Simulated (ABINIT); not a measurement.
HgS, 2 atoms in the cell. Symmetry: F-43m, No. 216, cubic system. The conventional cell has a = 5.852 Å, b = 5.852 Å, c = 5.852 Å, α = 90.00°, β = 90.00°, γ = 90.00°. Hg (site symmetry -43m) is surrounded by 4 S at 2.53 Å. Around S (site symmetry -43m) lie 4 Hg at 2.53 Å. Measurements of this composition are mostly on another form, of space group No. 152.

```yaml
Program: ABINIT 10.8.3 (patched build)
Task: single point
Functional: HSE06
Potentials_or_basis: SPMS NC PBE v1.0
Cutoff: 599 eV
k_mesh: 3 × 3 × 3
Occupations: fermi-dirac, width 0.05 eV
Spin: no spin polarisation
Share_of_exact_exchange: 0.35
Most_SCF_steps: 60
```

Potentials or basis: SPMS NC PBE v1.0.

The run is started by

```bash
$ mpirun --bind-to none -np 4 abinit run.abi > log 2>&1
```

Hardware: 4 MPI ranks on Arm Neoverse V2, with other jobs on the host.

Problem. Estimate the wall time of this run.

Solution. Wall time 2.4 min on 4 MPI ranks on Arm Neoverse V2, with other jobs on the host, peak memory 0.32 GiB a rank. Counts: scf iterations 15, mpi ranks 4, k points 4, bands 17, plane waves 1687.
